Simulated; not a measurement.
## SrMn2As2

Method: PBE with spin–orbit coupling; two-component spinors; PAW, 420 eV, Γ-centred 8×8×4 mesh, 0.05 eV Gaussian smearing; PAW files: the program's generated set soft_2.

```
CELL_PARAMETERS angstrom
4.04283 0.00000 0.00000
-2.02141 3.50119 0.00000
0.00000 0.00000 7.34536
ATOMIC_POSITIONS crystal
As 0.66667 0.33333 0.71658
As 0.33333 0.66667 0.28342
Mn 0.66667 0.33333 0.38868
Mn 0.33333 0.66667 0.61132
Sr 0.00000 0.00000 0.00000
```

The chain of runs began from a structure of the Materials Project database, expanded in volume; all values here are this work's own. Such entries can be computed or ordered models and not known phases.

Magnetic state: ferromagnetic, site spin moments Mn 2.51 μB, along [001] (Cartesian), which lowers the symmetry.

The cell has space group P-3m1 (read at 0.01 Å). In it the stress is -0.01, -0.01, 0.03, 0.00, 0.00, 0.00 GPa and the largest force component 0.005 eV/Å. Each change below starts from this cell, without further relaxation. Stress is in GPa, positive in compression, in the order xx, yy, zz, yz, xz, xy; energies are counted from the cell above and are free energies with the smearing's entropy, which match forces and stress in a metal.

Task: What happens when atom 5 (Sr) is moved by 0.12 Å along z?

Result: The energy changes by 33.9 meV per cell, and the force on it along the shift is -0.567 eV/Å (−F/u = 4.72 eV/Å²). Stress: 0.16, 0.16, 0.22, 0.00, 0.00, 0.00. Spin moments: Mn 2.47, 2.55 μB.
```
atom  Fx (eV/Å)     Fy      Fz
 As1      0.000  0.000   0.176
 As2      0.000  0.000   0.225
 Mn3      0.000  0.000   0.088
 Mn4      0.000  0.000   0.078
 Sr5      0.000  0.000  -0.567
```

Task: What stress follows from an engineering strain of -2 % in yy, atoms carried along?

Result: 0.75, 2.74, 0.55, 0.58, 0.00, 0.00 GPa; the energy changes by 17.3 meV per cell. Spin moments: Mn 2.46 μB.
| atom | Fx (eV/Å) | Fy | Fz |
| --- | --- | --- | --- |
| As1 | 0.000 | 0.098 | 0.023 |
| As2 | 0.000 | -0.098 | -0.023 |
| Mn3 | 0.000 | 0.123 | 0.094 |
| Mn4 | 0.000 | -0.123 | -0.094 |
| Sr5 | 0.000 | 0.000 | 0.000 |
The change of the stress over the strain gives a clamped-atom stiffness of about 137 GPa for this component, a secant value that lies under the elastic constant in tension and over it in compression, by several per cent for each per cent of strain.
In a harmonic crystal the energy would rise by V(½Cε² − σ₀ε), with σ₀ the stress of the unstrained cell, = 17.7 meV, which matches.

Site moments are of spin, integrated over Gaussian weights of 0.5 Å, which gives about a tenth less on f atoms than spheres do. No antiparallel order was tried.

The Mn moment of 2.51 μB is far below that expected of high-spin d⁵ Mn(II), and the in-plane cell edge is clearly shorter than that of the known antiferromagnetic semiconductor. The two probably belong together: with fewer majority-spin electrons in Mn–As antibonding states, the bonds contract and the d bands broaden. The parallel spin alignment is the likely cause, perhaps helped by PBE's tendency to over-delocalise Mn d electrons. The stiffness of 137 GPa therefore describes this contracted, low-moment state and may well be too high for the real compound.

Displaced Sr is driven back, with most of the balancing force falling on As, as expected for a cation held between arsenide layers. The larger force on the As it approaches reflects the steeper repulsion at short range. Under in-plane compression, the yz stress is the shear coupling allowed by trigonal symmetry, while the forces on Mn and As show that internal relaxation would soften the response. Sr, at an inversion centre, feels none.

Timing: 3 timed runs behind this (inputs of 5 atoms) needed 80 s to 3.9 min of wall time each, on 4 threads of Arm Neoverse V1. Launch command: `dft run input.yaml --threads 4 --pin off --max-ram 7168MiB --backend cpu --events-out ev --progress --plain --runs-dir out`. The hosts were shared with other jobs. The program was a development build.
